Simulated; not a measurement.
## What is wrong with this input? (Ni3Sn)

Intended: Ni3Sn, PBE, plane waves and PAW. The input:

```yaml
crystal:
  lattice:
    - [0.0, 2.99, 2.99]
    - [2.99, 0.0, 2.99]
    - [2.99, 2.99, 0.0]
  atoms:
    - { symbol: Ni, position: [0.5, 0.5, 0.5], spin: 2.0 }
    - { symbol: Ni, position: [0.25, 0.25, 0.25] }
    - { symbol: Ni, position: [0.75, 0.75, 0.75] }
    - { symbol: Sn, position: [0.0, 0.0, 0.0] }
basis:
  ecutwfc: 420
kpoints:
  mp_grid: { grid: [12, 12, 12] }
hamiltonian:
  xc: pbe
scf:
  occupations: { method: gaussian, width: 0.1 }
output:
  forces: true
  stress: true
  eigenvalues: true
  populations: true
magnetization:
  spin_polarized: false
```

Command:

```bash
dft run input.yaml --threads 1 --pin off --max-ram 2560MiB --backend cpu --events-out ev --progress --plain --runs-dir out
```

Output, shortened:

```text
Error: inconsistent input (magnetization.spin_polarized): false but per-atom `spin:`, `per_species`, `initial_magnetization`, `magnetic_field`, or `spin_locking` is set
```

**Question.** What is wrong, and how is it cured?

**Answer.** The fault is starting moments without spin polarisation. Moments need two spin channels. The cure is the moments removed, as this run is meant to be without spin (a magnetic crystal would need spin polarisation switched on instead).

The change to the input:

```diff
 crystal:
   atoms:
-    - { symbol: Ni, position: [0.5, 0.5, 0.5], spin: 2.0 }
+    - { symbol: Ni, position: [0.5, 0.5, 0.5] }
-magnetization:
-  spin_polarized: false
```

With the mended input the run converges and gives no gap, a pressure of -3.26 GPa.

The mended run took 11 s on 1 thread of Arm Neoverse V1, with other jobs on the host, peak memory 0.41 GiB.